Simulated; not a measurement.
Crystal: CsSnI3.

```
Cs I Sn
1.0
     6.20570    0.00000    0.00000
     0.00000    6.20570    0.00000
     0.00000    0.00000    6.20570
Cs I Sn
1 3 1
Direct
  0.00000 0.00000 0.00000
  0.50000 0.50000 0.00000
  0.50000 0.00000 0.50000
  0.00000 0.50000 0.50000
  0.50000 0.50000 0.50000
```

Base run:

```yaml
Program: an electronic-structure code
Functional: PBEsol
Potentials_or_basis: all-electron LAPW, scalar-relativistic
Cutoff: 174 eV
Density_cutoff: 696 eV
Basis_error_allowed: 0.002 eV/atom
k_mesh: 5 × 5 × 5
Occupations: fermi-dirac, width 0.05 eV
Spin: no spin polarisation
```

Its results: pressure -0.7 GPa.

Question: After a change of settings the same cell gave: pressure 0.5 GPa. Which change was it?
A. basis error allowed from 0.002 eV/atom to 0.001 eV/atom
B. functional from PBEsol to PBE
C. k mesh from 5 × 5 × 5 to 3 × 3 × 3; occupations from fermi-dirac, width 0.05 eV to fermi-dirac, width 0.03 eV
D. functional from PBEsol to LDA

Answer: B.

PBE binds less tightly than PBEsol, so the same cell stands under more pressure.

Caveats: the cell was measured hot, at 500 K.

Not every run made on this cell is shown here.

Cost: 8 timed runs behind this (inputs of 5 atoms) needed 7.6 s to 4.2 min of wall time each (median 9.4 s), on 4 threads of various Arm Neoverse and Intel Xeon processors. For example: PBE single point, 7.6 s; PBEsol single point (2 runs), 16 to 20 s each. This isn't a like-for-like benchmark. The hosts were shared, so the times are rough. The program was a development build.
